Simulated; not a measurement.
## ¹⁷O NMR of the central transition in Al2P3H3O9

Cell: a refined structure from the COD, ions relaxed with PBE at fixed cell.

```cif
data_Al2P3H3O9
_symmetry_space_group_name_H-M 'P6_3/m'
_symmetry_Int_Tables_number 176
_cell_length_a 7.8580
_cell_length_b 7.8580
_cell_length_c 7.0860
_cell_angle_alpha 90.000
_cell_angle_beta 90.000
_cell_angle_gamma 120.000
loop_
_atom_site_label
_atom_site_type_symbol
_atom_site_symmetry_multiplicity
_atom_site_Wyckoff_symbol
_atom_site_fract_x
_atom_site_fract_y
_atom_site_fract_z
Al Al 4 f 0.3333 0.6667 0.9453
H H 6 h 0.1742 0.1544 0.2500
P P 6 h 0.0500 0.6928 0.2500
O17 O 12 i 0.1684 0.7302 0.0695
O29 O 6 h 0.8661 0.4817 0.2500
```

One atom of each set is listed.

The numbers come from a DFT calculation (PBE, plane waves and PAW, scalar-relativistic, 420 eV cutoff, Γ-centred 4×4×3 k-points, Fermi–Dirac smearing 0.02 eV).

¹⁷O has I = 5/2 and Q = -25.58 mb (Pyykkö 2018); at 9.4 T its Larmor frequency is ν₀ = 54.3 MHz. Only the quadrupole interaction is simulated: positions count from each site's isotropic chemical shift, and J coupling is left out, as are shift anisotropy and dipolar coupling, which fast spinning averages.

**Question.** What does the ¹⁷O spectrum (fast magic-angle spinning) show for each site?

**Answer.** 

```json
{"site": "O17", "first shell": "1 P at 1.52 Å, 1 Al at 1.83 Å, angle 143°", "C_Q (MHz)": "-6.11", "η": "0.24", "P_Q (MHz)": "6.17", "δ_QIS (ppm)": "-77.4", "breadth (kHz)": "9.56"}
{"site": "O29", "first shell": "1 P at 1.56 Å, 2 Al at 1.98 Å", "C_Q (MHz)": "-6.08", "η": "0.50", "P_Q (MHz)": "6.33", "δ_QIS (ppm)": "-81.7", "breadth (kHz)": "10.3"}
```

δ_QIS = −(ν_Q²/30ν₀²)[I(I+1) − 3/4](1 + η²/3) × 10⁶ ppm with ν_Q = 3|C_Q|/[2I(2I−1)]; it falls as 1/B₀² in ppm, and the breadth as 1/B₀ in kHz.

At O17 V_zz points along the shorter of its two bonds, to P (within 9°). At O29 V_zz points along its shortest bond, to P (within 5°).

The entry's hydrogen positions were far off; the other atoms hardly move on relaxation.

The relaxation (9 steps) took 3.3 min of wall time (3.3 min of CPU time) and 0.75 GiB at its peak, on 1 thread of Arm Neoverse V2 (aarch64; 8 cores open to the job, memory cap 3.0 GiB, no GPU), a shared host with a load of 0.6 a core.
